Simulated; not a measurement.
# SiO2: a strain scan

This session takes SiO2 and sets out to see how energy and stress answer to the strain pattern (0, 1, 0, 0, 0, 0).

Method: DFT r2SCAN, scalar-relativistic, plane waves, PAW.

1 further run of the same task is left out (set aside as unsound or not needed). Runs told in other sessions of the task aren't counted.

**1. The structure to begin with**

Symmetry: P3_121, No. 152, trigonal system. Conventional cell: a = 4.922 Å, b = 4.922 Å, c = 5.417 Å, α = 90.00°, β = 90.00°, γ = 120.00°. Si (site symmetry 2) is surrounded by 4 O at 1.61 to 1.62 Å. Around O (site symmetry 1) lie 2 Si at 1.61 to 1.62 Å.

Structure file:

```cif
data_structure
_symmetry_space_group_name_H-M 'P3_121'
_symmetry_Int_Tables_number 152
_cell_length_a 4.9218
_cell_length_b 4.9218
_cell_length_c 5.4168
_cell_angle_alpha 90.000
_cell_angle_beta 90.000
_cell_angle_gamma 120.000
_cell_volume 113.64
loop_
_atom_site_label
_atom_site_type_symbol
_atom_site_symmetry_multiplicity
_atom_site_Wyckoff_symbol
_atom_site_fract_x
_atom_site_fract_y
_atom_site_fract_z
_atom_site_occupancy
Si1 Si 3 a 0.00000 0.53090 0.66667 1
O1 O 6 c 0.58676 0.73119 0.21525 1
```

It is the result of an earlier relaxation at this level (volume 12.63 Å³/atom; gap on the mesh: 6.60 eV).

**2. Zero of energy**

The reference gives a free energy of -5340.2901 eV, pressure 0.00 GPa, largest force 0.002 eV/Å and gap on the mesh 6.60 eV. It was computed beforehand with the settings of the runs below.

**3. The scan: a strain scan**

The cell is strained by ε times the Voigt pattern (0, 1, 0, 0, 0, 0) (xx, yy, zz, yz, xz, xy; engineering shear), with fractional coordinates fixed (clamped ions). The stress on the pattern is the sum of the stress components weighted by it, tension positive.

**4. ε = -0.0200**

The input, input.yaml:

```yaml
crystal:
  lattice:
    - [4.2624514457, -2.4116838321, -2.2107e-06]
    - [4.2624514457, 2.4116838321, -2.2107e-06]
    - [-2.8077e-06, 0.0, 5.4168398371]
  atoms:
    - { symbol: Si, position: [0.4689958106, 0.000102878, 0.1666668522] }
    - { symbol: Si, position: [0.5307865864, 0.4692134136, 0.5] }
    - { symbol: Si, position: [0.999897122, 0.5310041894, 0.8333331478] }
    - { symbol: O, position: [0.2686942336, 0.5868832109, 0.7152542571] }
    - { symbol: O, position: [0.8554811275, 0.4133128605, 0.6180838212] }
    - { symbol: O, position: [0.5866871395, 0.1445188725, 0.3819161788] }
    - { symbol: O, position: [0.1443267499, 0.2689355585, 0.0486000119] }
    - { symbol: O, position: [0.4131167891, 0.7313057664, 0.2847457429] }
    - { symbol: O, position: [0.7310644415, 0.8556732501, 0.9513999881] }
basis:
  ecutwfc: 500
kpoints:
  mp_grid: { grid: [6, 6, 4] }
hamiltonian:
  xc: r2scan
scf:
  occupations: { method: gaussian, width: 0.05 }
output:
  forces: true
  stress: true
  eigenvalues: true
```

On the command line:

```bash
$ dft run input.yaml --threads 2 --pin off --max-ram 5120MiB --backend cpu --events-out ev --progress --plain --runs-dir out
```

**5. ε = 0.0150**

Changes to input.yaml since step 4:

```diff
@@ -2,4 +2,4 @@
   lattice:
-    - [4.2624514457, -2.4116838321, -2.2107e-06]
-    - [4.2624514457, 2.4116838321, -2.2107e-06]
+    - [4.2624514457, -2.4978153975, -2.2107e-06]
+    - [4.2624514457, 2.4978153975, -2.2107e-06]
     - [-2.8077e-06, 0.0, 5.4168398371]
@@ -27 +27,5 @@
   eigenvalues: true
+  write_density: true
+  write_potential: true
+  elf: true
+  volumetric_format: npy
```

**6. Point ε = -0.0100**

Changes to input.yaml since step 5:

```diff
@@ -2,4 +2,4 @@
   lattice:
-    - [4.2624514457, -2.4978153975, -2.2107e-06]
-    - [4.2624514457, 2.4978153975, -2.2107e-06]
+    - [4.2624514457, -2.4362928508, -2.2107e-06]
+    - [4.2624514457, 2.4362928508, -2.2107e-06]
     - [-2.8077e-06, 0.0, 5.4168398371]
@@ -27,5 +27 @@
   eigenvalues: true
-  write_density: true
-  write_potential: true
-  elf: true
-  volumetric_format: npy
```

**7. At ε = 0.0050**

Changes to input.yaml since step 6:

```diff
@@ -2,4 +2,4 @@
   lattice:
-    - [4.2624514457, -2.4362928508, -2.2107e-06]
-    - [4.2624514457, 2.4362928508, -2.2107e-06]
+    - [4.2624514457, -2.4732063788, -2.2107e-06]
+    - [4.2624514457, 2.4732063788, -2.2107e-06]
     - [-2.8077e-06, 0.0, 5.4168398371]
```

**8. ε = 0.0200**

Changes to input.yaml since step 7:

```diff
@@ -2,4 +2,4 @@
   lattice:
-    - [4.2624514457, -2.4732063788, -2.2107e-06]
-    - [4.2624514457, 2.4732063788, -2.2107e-06]
+    - [4.2624514457, -2.5101199069, -2.2107e-06]
+    - [4.2624514457, 2.5101199069, -2.2107e-06]
     - [-2.8077e-06, 0.0, 5.4168398371]
```

**9. Point ε = -0.0150**

Changes to input.yaml since step 8:

```diff
@@ -2,4 +2,4 @@
   lattice:
-    - [4.2624514457, -2.5101199069, -2.2107e-06]
-    - [4.2624514457, 2.5101199069, -2.2107e-06]
+    - [4.2624514457, -2.4239883415, -2.2107e-06]
+    - [4.2624514457, 2.4239883415, -2.2107e-06]
     - [-2.8077e-06, 0.0, 5.4168398371]
```

**10. At ε = 0.0100**

Changes to input.yaml since step 9:

```diff
@@ -2,4 +2,4 @@
   lattice:
-    - [4.2624514457, -2.4239883415, -2.2107e-06]
-    - [4.2624514457, 2.4239883415, -2.2107e-06]
+    - [4.2624514457, -2.4855108882, -2.2107e-06]
+    - [4.2624514457, 2.4855108882, -2.2107e-06]
     - [-2.8077e-06, 0.0, 5.4168398371]
@@ -27 +27,5 @@
   eigenvalues: true
+  write_density: true
+  write_potential: true
+  elf: true
+  volumetric_format: npy
```

(Steps that only read results are left out.)

What does the calculation give? Wanted: slope of the stress at ε = 0, from the points at -0.0100, 0 and 0.0050.

The runs gave:

| quantity | value |
| --- | --- |
| slope of the stress at ε = 0, from the points at -0.0100, 0 and 0.0050 | 353 GPa |

**Reading.** The slope of the stress at zero strain, 353 GPa, estimates C22 with clamped ions in this Cartesian frame; letting the atoms relax could not make it stiffer. The undisturbed cell stays the lowest of the sampled points. The gap on the mesh stays between 6.44 and 6.73 eV.

Wall time of the runs with 9 atoms in the input, where recorded: r2SCAN single point (8 runs), 20 to 27 s each; r2SCAN cell relaxation, 1.9 min. They ran on 2 threads of Arm Neoverse V2. The times give a sense of scale, and aren't a controlled comparison. The hosts were shared, and the program was a development build.
